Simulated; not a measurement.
The system is SnCl.

```
Sn Cl
1.0
     3.49755    0.00000    0.00000
    -1.74877    3.02896    0.00000
     0.00000    0.00000   10.06221
Sn Cl
2 2
Direct
  0.66667 0.33333 0.82051
  0.33333 0.66667 0.32051
  0.66667 0.33333 0.55449
  0.33333 0.66667 0.05449
```

The cell comes from a database or a generator and needn't be the stable form of this composition.

```yaml
Program: an electronic-structure code
Task: single point
Functional: PBE
Potentials_or_basis: built-in PAW
Cutoff: "420 eV (not typed: the program's choice for these potentials)"
k_mesh: 9 × 9 × 3
Occupations: fermi-dirac, width 0.05 eV
Spin: no spin polarisation
```

On this cell: pressure -0.2 GPa; largest force 0.099 eV/Å; band gap on the k mesh none (metal or under the smearing width).

The same run follows on a disturbed copy (atoms moved at random, drawn with an rms of 0.05 Å):

```
Sn Cl
1.0
     3.49755    0.00000    0.00000
    -1.74877    3.02896    0.00000
     0.00000    0.00000   10.06221
Sn Cl
2 2
Direct
  0.65139 0.31952 0.81922
  0.32974 0.66991 0.32070
  0.67937 0.35890 0.55791
  0.32795 0.65886 0.05240
```

What does the disturbed cell give?

The energy (extrapolated to zero smearing) moves by +1.0 meV/atom; pressure -0.1 GPa; largest force 0.253 eV/Å; band gap on the k mesh none (metal or under the smearing width).

Forces in eV/Å, atoms in the order of the input:
```
Sn   0.007  0.012  0.020
Sn   0.006  0.005 -0.197
Cl  -0.006 -0.014 -0.076
Cl  -0.007 -0.003  0.253
```

Stress tensor (GPa, compression positive):
```
-0.10 -0.01  0.00
-0.01 -0.09 -0.01
 0.00 -0.01 -0.26
```

Time and hardware: of two timed runs behind this (PBE single point; inputs of 4 atoms), the shorter took 2.3 s of wall time and the longer 11 s, on 2 threads of AMD EPYC 7R43 (Zen 3). Launch command: `dft run input.yaml --threads 2 --pin off --max-ram 5120MiB --backend cpu --events-out ev --progress --plain --runs-dir out`. The hosts were shared, so the times are rough. The program was a development build.
